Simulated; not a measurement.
**ZrO2: a ladder of calculations**

Cell of run 1: a Materials Project structure (computed, not necessarily an observed phase), atoms as given.

Space group Pnma (No. 62); a = 10.3739, b = 3.4749, c = 3.7929 Å.

```
site  Wyckoff  site symmetry       x       y       z
  Zr       4c            .m.  0.8807  0.7500  0.7499
  O5       4c            .m.  0.2156  0.7500  0.4013
  O7       4c            .m.  0.4735  0.7500  0.2599
```

One atom of each set is listed.

All runs are DFT with the program (plane waves and PAW, scalar-relativistic unless spin–orbit coupling is named, Γ-centred meshes, Fermi–Dirac smearing where given) in this cell.

Run 1: PBE, gradients read without the response of the cores, atoms as given; 420 eV, 3×7×6 k-points, smearing 0.02 eV.
Run 2: r2SCAN, gradients read without the response of the cores, atoms as given; 500 eV, 3×7×6 k-points, smearing 0.02 eV.
Run 3: PBE with spin–orbit coupling, gradients read without the response of the cores, atoms as given; 420 eV, 3×7×6 k-points, smearing 0.02 eV.

| run | Zr V_zz (η) | O5 V_zz (η) | O7 V_zz (η) |
| --- | --- | --- | --- |
| 1 | 2.92 (0.33) | -2.61 (0.82) | -0.56 (0.32) |
| 2 | 3.00 (0.31) | -2.74 (0.77) | -0.58 (0.23) |
| 3 | ? | ? | ? |

V_zz in 10²¹ V/m².

Question: Estimate the row of run 3.

Answer: Zr: 2.92 (0.33); O5: -2.61 (0.82); O7: -0.56 (0.32). It lies nearest to run 1, from whose tensors on these sites it differs by 0.01 at most (largest principal value of the difference). Taken one at a time, the functional (r2SCAN with its higher cutoff) moves the tensors on these sites by up to 0.14 (largest principal value of the change, on Zr), spin–orbit coupling by 0.01.

Run times: 3 timed runs behind this (inputs of 12 atoms) took 12 to 89 s of wall time each, on one thread of AMD EPYC 9R14 (Zen 4). Launch command: `dft run input.yaml --threads 1 --pin off --max-ram 3072MiB --backend cpu --events-out ev --progress --plain --runs-dir out`. The hosts were shared, so the times are rough. The program was a development build.
